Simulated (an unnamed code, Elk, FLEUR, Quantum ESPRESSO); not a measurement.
LiF: band gap by level of theory

```cif
data_structure
_symmetry_space_group_name_H-M 'P 1'
_symmetry_Int_Tables_number 1
_cell_length_a 2.8482
_cell_length_b 2.8482
_cell_length_c 2.8482
_cell_angle_alpha 60.000
_cell_angle_beta 60.000
_cell_angle_gamma 60.000
_cell_volume 16.34
loop_
_atom_site_label
_atom_site_type_symbol
_atom_site_fract_x
_atom_site_fract_y
_atom_site_fract_z
_atom_site_occupancy
F1 F 0.50000 0.50000 0.50000 1
Li1 Li 0.00000 0.00000 0.00000 1
```

| rung | level | program and potentials | cutoff (eV) | k mesh | task | core time | chip | band gap (eV) | notes |
| --- | --- | --- | --- | --- | --- | --- | --- | --- | --- |
| GGA | PBE | Quantum ESPRESSO, PseudoDojo 0.4.1 SR PBE standard | 1143 | 8 × 8 × 8 | single point | - | Arm Neoverse V2 | 9.11 | - |
| GGA | AM05 | FLEUR, all-electron, FLAPW | - | 11 × 11 × 11 | band structure | - | Intel Xeon Platinum 8488C Sapphire Rapids | 9.08 | - |
| GGA | PBEsol | Quantum ESPRESSO, PseudoDojo 0.4.1 SR PBEsol standard | 1143 | 11 × 11 × 11 | band structure | - | Arm Neoverse V1 | 8.94 | - |
| GGA | PBE | Elk, all-electron APW+lo | - | 11 × 11 × 11 | band structure | - | Arm Neoverse V1 | 9.07 | - |
| model potential | TB-mBJ | Elk, all-electron APW+lo | - | 11 × 11 × 11 | band structure | - | Arm Neoverse V1 | 12.69 | - |
| hybrid | HSE06 | unnamed code, PAW datasets made for the crystal | 430 | 8 × 8 × 8 | single point | 3.1 min | AMD EPYC 7R43 Zen 3 | 11.37 | - |

Times are single runs on shared hosts, so they are rough; meshes, cutoffs and the tasks' sizes weigh on the time. All rows: no spin polarisation. Gaps are the least found on the k mesh or the band path, and a mesh can miss the band edges. The cell comes from a database and isn't always the measured one. Meshes differ between rows, which moves values too. All levels ran on this one cell, unrelaxed unless noted. Meshes are those of the run's cell of 2 atoms unless a note names another. Runs on faulty files, with rough fits or with known faults for this quantity aren't shown. No row holds spin-orbit coupling.

By rung: GGA 8.94 to 9.11; model potential 12.69; hybrid 11.37 (eV).

Quantum ESPRESSO was version 7.5.
